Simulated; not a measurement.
# ZrSe3 (P2_1/m): notebook, part 2 of 2

The steps go on from the part before.

**5. Relaxation of cell and atoms, PBEsol+D4**

input.yaml

```yaml
crystal:
  lattice:
    - [5.4109, 0.0, 0.0]
    - [0.0, 3.7488, 0.0]
    - [-1.2294209091, 0.0, 9.3636349901]
  atoms:
    - { symbol: Zr, position: [0.715, 0.75, 0.344] }
    - { symbol: Zr, position: [0.285, 0.25, 0.656] }
    - { symbol: Se, position: [0.112, 0.75, 0.831] }
    - { symbol: Se, position: [0.888, 0.25, 0.169] }
    - { symbol: Se, position: [0.544, 0.75, 0.826] }
    - { symbol: Se, position: [0.456, 0.25, 0.174] }
    - { symbol: Se, position: [0.238, 0.75, 0.446] }
    - { symbol: Se, position: [0.762, 0.25, 0.554] }
hamiltonian:
  xc: pbesol
  pseudopotentials: { kind: paw }
  dispersion: d4
kpoints:
  mp_grid: { grid: [5, 7, 3] }
scf:
  occupations: { method: fermi_dirac, width: 0.05 }
output:
  forces: true
  stress: true
  eigenvalues: true
  write_density: true
  write_potential: true
  elf: true
  volumetric_format: npy
relax:
  f_tol: 0.01
  max_steps: 40
  cell: { stress_tol: 0.05 }
```

Potentials or basis: built-in PAW.

On the command line:

```console
dft run input.yaml --threads 4 --pin off --max-ram 11264MiB --backend cpu --events-out ev --progress --plain --runs-dir out
```

What it wrote:

```text
Warning: RAYON_NUM_THREADS=4 ignored (pool sized by the plan → 4); use --threads N
Engine: dft, aarch64-unknown-linux-gnu
Pseudopotentials: kind: paw
Pseudopotential: Zr, paw, valence charge 12, recommended cutoff 420 eV (normal), Zr.paw
Pseudopotential: Se, paw, valence charge 16, recommended cutoff 420 eV (normal), Se.paw
Functional definition: PBEsol
  exchange = pbesol_x
  correlation = pbesol_c
[... 185 lines left out ...]
  k-point 2: bands = ["-38.4744", "-38.4740", "-37.5456", "-37.5456", "-37.4621", "-37.4620", "-37.4517", "-37.4517", "-37.4498", "-37.4497", "-37.4161", "-37.4161", "-37.4127", "-37.4127", "-37.2582", "-37.2580", "-37.2547", "-37.2546", "-37.2242", "-37.2240", "-37.2211", "-37.2211", "-36.6055", "-36.6039", "-36.6022", "-36.6019", "-36.5940", "-36.5930", "-36.5914", "-36.5894", "-36.5860", "-36.5855", "-16.6486", "-16.6204", "-16.5752", "-16.5722", "-16.4866", "-16.4688", "-4.5293", "-4.1248", "-2.6282", "-1.5373", "-0.6508", "-0.6350", "4.1400", "4.3934", "5.7149", "5.7680", "5.8941", "7.0196", "7.3773", "7.6094", "7.8284", "9.0513", "9.3130", "9.4034", "9.5151", "9.6191", "9.6351", "9.8684", "11.5278", "11.9494", "13.2528", "13.4175", "13.4271", "13.6463", "13.8166", "13.9875", "14.3078", "14.7034", "15.5355", "15.5474"]
  k-point 31: bands = ["-38.4688", "-38.4688", "-37.5377", "-37.5377", "-37.4685", "-37.4685", "-37.4502", "-37.4501", "-37.4496", "-37.4495", "-37.4176", "-37.4176", "-37.4147", "-37.4146", "-37.2571", "-37.2571", "-37.2542", "-37.2542", "-37.2235", "-37.2235", "-37.2207", "-37.2207", "-36.6055", "-36.6054", "-36.6018", "-36.6018", "-36.5931", "-36.5928", "-36.5906", "-36.5902", "-36.5852", "-36.5851", "-16.7197", "-16.7189", "-16.6011", "-16.5979", "-16.4676", "-16.4658", "-3.6531", "-3.5926", "-1.8966", "-1.7628", "-1.5945", "-1.5429", "5.1544", "5.3395", "6.1241", "6.1530", "6.8318", "6.9040", "7.2162", "7.3408", "7.3922", "7.5539", "8.2310", "8.4087", "8.5283", "8.7415", "9.0297", "9.1659", "11.0152", "11.1957", "12.7975", "13.0212", "13.2437", "13.3194", "13.6334", "13.8724", "14.5068", "14.5587", "15.2585", "15.3902"]
--- Relaxed structure (8 steps of the walk, 7 accepted, 1 SCFs on fresh bases) ---
  F+E_penalty+E_count = -40812.89487847 eV   max|allowed force component| = 1.226e-3 eV/Å   (the final SCF, on the basis selected at the relaxed cell)
  cell:  # Å, volume = 178.9611 Å³
    - [5.269150296924698, -5.66594946961765e-19, 0.005103433584014041]
    - [-3.925504328614953e-19, 3.7003516035744517, 1.3604319103434059e-17]
    - [-1.1883821284726703, 3.410917842601291e-17, 9.177419707720173]
  atoms:
    - { symbol: Zr, position: [0.7137387896645586, 0.7499999999999999, 0.3382523831664559] }
    - { symbol: Zr, position: [0.2862612103354412, 0.24999999999999994, 0.6617476168335441] }
    - { symbol: Se, position: [0.10860493035536574, 0.7499999999999999, 0.8421022642250401] }
    - { symbol: Se, position: [0.8913950696446339, 0.24999999999999994, 0.1578977357749596] }
    - { symbol: Se, position: [0.558723374320584, 0.7499999999999999, 0.8288007756925088] }
    - { symbol: Se, position: [0.4412766256794159, 0.24999999999999994, 0.1711992243074912] }
    - { symbol: Se, position: [0.2367251926941879, 0.7499999999999999, 0.4443686727419922] }
    - { symbol: Se, position: [0.7632748073058121, 0.24999999999999994, 0.5556313272580076] }
```

rho_z.tsv:

```text
# z_ang	rho[e/angstrom^3]
# format = dft-planar-average/11
# lattice	5.269150297	-0.000000000	0.005103434
# lattice	-0.000000000	3.700351604	0.000000000
# lattice	-1.188382128	0.000000000	9.177419708
# sites	8
# site	40	3.358823868	2.775263703	3.107926606
# site	40	0.721944300	0.925087901	6.074596535
# site	34	-0.428483580	2.775263703	7.728880174
# site	34	4.509251749	0.925087901	1.453642968
# site	34	1.959065404	2.775263703	7.609103980
# site	34	2.121702765	0.925087901	1.573419161
# site	34	0.719260830	2.775263703	4.079365926
# site	34	3.361507338	0.925087901	5.103157215
0.000000	6.098235e-2
0.144594	6.632845e-2
0.289189	8.286549e-2
0.433783	1.123483e-1
0.578378	1.565674e-1
0.722972	2.197801e-1
[... 56 lines left out ...]
8.964853	8.286549e-2
9.109447	6.632845e-2
```

Wall time 62 s (4 threads of Arm Neoverse V2, shared host); peak memory 0.82 GiB.

Results:

```yaml
Free_energy: -40812.8949 eV
Relaxed_volume: 22.37 Å³/atom
Relaxed_cell: a = 5.269 Å, b = 3.700 Å, c = 9.254 Å, α = 90.00°, β = 97.32°, γ = 90.00°
Space_group_after_relaxing_to_0.05_Å: P2_1/m (No. 11)
Energy_gained_by_relaxing: 10.9 meV/atom
Ionic_steps: 8
Pressure_after_relaxing: 0.0 GPa
Band_gap_on_the_k_mesh: 0.11 eV, indirect (least direct gap 0.39 eV)
```

The path:
```csv
step,energy change (eV),largest force (eV/Å),volume (Å³)
1,0.0000,0.2729,189.94
2,-0.0796,0.1404,181.18
3,-0.0866,0.0823,178.80
4,-0.0877,0.0551,178.99
5,-0.0883,0.0071,178.94
6,-0.0883,0.0041,178.96
7,-0.0883,0.0011,178.96
8,-0.0870,0.0012,178.96
```

Final structure:
```
Zr Se
1.0
     5.26915    0.00000    0.00510
     0.00000    3.70035    0.00000
    -1.18838    0.00000    9.17742
Zr Se
2 6
Cartesian
  3.3588 2.7753 3.1079
  0.7219 0.9251 6.0746
  -0.4285 2.7753 7.7289
  4.5093 0.9251 1.4536
  1.9591 2.7753 7.6091
  2.1217 0.9251 1.5734
  0.7193 2.7753 4.0794
  3.3615 0.9251 5.1032
```

Levels at points of the mesh, in eV from the valence-band top:
| k point | band 58 | band 59 | band 60 | band 61 | band 62 | band 63 |
| --- | --- | --- | --- | --- | --- | --- |
| (0.00, 0.00, 0.00) | -0.77 | -0.37 | 0.00 | 0.46 | 0.85 | 2.66 |

Caveat: odd divisions of the mesh miss points on the zone boundary, where band edges often lie, so the gap on the mesh can be too wide; the plane-wave basis is chosen anew once the cell has moved, so the energies of steps on either side of that aren't comparable; the PAW data sets come from PBE, with cores solved anew for the run's functional, which leaves a small shift of forces and pressure.

**6. Overview**

| level | gap on the mesh (eV) | pressure (GPa) | relaxed volume (Å³/atom) |
| --- | --- | --- | --- |
| PBEsol | 0.31 | 0.0 | 23.44 |
| PBEsol+D3(BJ) | none | 0.0 | 21.57 |
| PBEsol+D3(BJ)-ATM | none | 0.0 | 21.76 |
| PBEsol+D4 | 0.11 | 0.0 | 22.37 |

Alike in all rows: task relaxation of cell and atoms; potentials or basis built-in PAW; no spin polarisation; cell relaxed; k mesh 5 × 7 × 3; cutoff (eV) 420; smearing fermi-dirac 0.05 eV.

Caveats: the plane-wave basis is chosen anew once the cell has moved, so the energies of steps on either side of that aren't comparable; the PAW data sets come from PBE, with cores solved anew for the run's functional, which leaves a small shift of forces and pressure; odd divisions of the mesh miss points on the zone boundary, where band edges often lie, so the gap on the mesh can be too wide (some runs); this functional lacks dispersion, which binds the layers, so the pressure and a relaxed spacing across them are unreliable (some runs).

Absolute energies hang on the potentials; compare differences alone.
